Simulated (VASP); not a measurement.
Here is a VASP 6.6.1 calculation.

File run.py:

```python
from ase.calculators.vasp import Vasp
from ase.dft.bandgap import bandgap
from ase.io import read

atoms = read('SiC.cif')
calc = Vasp(
    directory='calc',
    xc='pbe',
    pp='PBE',
    setups='recommended',
    prec='Accurate',
    encut=520,
    ediff=1e-07,
    ismear=0,
    sigma=0.1,
    lreal=False,
    lasph=True,
    nelm=80,
    algo='Fast',
    isif=2,
    lwave=False,
    lcharg=False,
    kpts=[10, 10, 10],
    gamma=True,
    nbands=11,
)
atoms.calc = calc

print('energy (eV):', atoms.get_potential_energy())
print('free energy (eV):', atoms.get_potential_energy(force_consistent=True))
print('forces (eV/A):')
print(atoms.get_forces())
print('stress (eV/A^3, Voigt):', atoms.get_stress())
print('Fermi level (eV):', calc.get_fermi_level())
gap, top, bottom = bandgap(calc)
print('band gap (eV):', gap, 'from (spin, k, band)', top, 'to', bottom)
```

Contents of SiC.cif:

```cif
data_SiC
_cell_length_a 3.08157135
_cell_length_b 3.08157135
_cell_length_c 3.08157135
_cell_angle_alpha 60.00000000
_cell_angle_beta 60.00000000
_cell_angle_gamma 60.00000000
_space_group_name_H-M_alt 'P1'
_space_group_name_Hall 'P 1'
_space_group_IT_number 1
loop_
_space_group_symop_operation_xyz
'x,y,z'
loop_
_atom_site_label
_atom_site_type_symbol
_atom_site_symmetry_multiplicity
_atom_site_Wyckoff_symbol
_atom_site_fract_x
_atom_site_fract_y
_atom_site_fract_z
_atom_site_occupancy
Si1 Si 1 a 0.0000000000 0.0000000000 0.0000000000 1
C1 C 1 a 0.7500000000 0.7500000000 0.7500000000 1
```

Potentials or basis: VASP PAW PBE potentials, release 64 (Si, C).

Run with:

```console
$ python run.py
```

Q: Estimate the pressure.

A: 3.2 GPa.

Q: What does it give for the band gap on the k mesh?

A: 1.36 eV, indirect (least direct gap 4.54 eV).

**Experimental background.**

From “Insight into the structural, elastic and electronic properties of a new orthorhombic 6O-SiC polytype”, 2020, pmc:7200658, for a bulk crystal of SiC: band gap 2.4 eV (indirect).

Measured gap of SiC: 2.4 eV (indirect; quoted in “Insight into the structural, elastic and electronic properties of a new orthorhombic 6O-SiC polytype”, 2020, pmc:7200658). This calculation gives 1.36 eV (-1.04 eV). The value is that of PBE on a finite k mesh, which can miss the band edges, without temperature or zero-point motion. Semilocal functionals fall short of measured gaps as a rule.

The PBE single point behind this (2 atoms in its input) took 18 s of wall time on one MPI rank of AMD EPYC 7R13 (Zen 3). The host was shared with other jobs.
